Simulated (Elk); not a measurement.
**Core levels of RbCl**

```
CELL_PARAMETERS angstrom
0.00000 3.30871 3.30871
3.30871 0.00000 3.30871
3.30871 3.30871 0.00000
ATOMIC_POSITIONS crystal
Rb 0.00000 0.00000 0.00000
Cl 0.50000 0.50000 0.50000
```

Atom numbers follow the list: Rb1, Cl2.

Conventional cell: a = 6.617 Å, b = 6.617 Å, c = 6.617 Å, α = 90.00°, β = 90.00°, γ = 90.00°. Around Rb (atom 1) lie 6 Cl at 3.31 Å. Around Cl (atom 2) lie 6 Rb at 3.31 Å.

The cell is the one relaxed in the Materials Project (mp-23295), not relaxed further here; entries there can be hypothetical.

All numbers below come from DFT, PBE, all-electron APW+lo, Dirac cores, scalar-relativistic bands in Elk 11.2.3 with local patches.

Numerical set-up: a Γ-centred 6×6×6 k mesh, Fermi–Dirac smearing of 0.0136 eV, R·Kmax = 8 on the mean sphere radius, lmax = 10, no spin polarisation; local orbitals for empty d or f shells were added to the species files; no run of a second program bears this one out, and levels, gaps and moments can depend on Elk's basis and start.

Levels are Kohn–Sham eigenvalues in eV below the valence-band top. Cores are solved by the Dirac equation on point nuclei, without Breit or QED terms; the bands are scalar-relativistic. These are initial-state values: measured binding energies are usually larger (except deep s levels of the heaviest atoms), while splittings and shifts carry over better.

Rb1 (sphere radius 2.60 bohr, 35.40 e inside): 1s 15020.1, 2s 1999.18, 2p1/2 1812.45, 2p3/2 1751.66, 3s 289.86, 3p1/2 222.97, 3p3/2 213.84, 3d3/2 96.84, 3d5/2 95.29
Cl2 (sphere radius 2.20 bohr, 15.68 e inside): 1s 2741.4, 2s 243.12, 2p1/2 183.18, 2p3/2 181.48

Question: What are the spin–orbit splittings of the core shells of Rb1?

Answer: 2p 60.8 eV, 3p 9.1 eV, 3d 1.5 eV.

Cost: the Elk run behind this (2 atoms in its input) took 77 s of wall time on one thread of Arm Neoverse V1. The command was `OMP_NUM_THREADS=1 elk`. The host was shared with other jobs, which can slow a run.
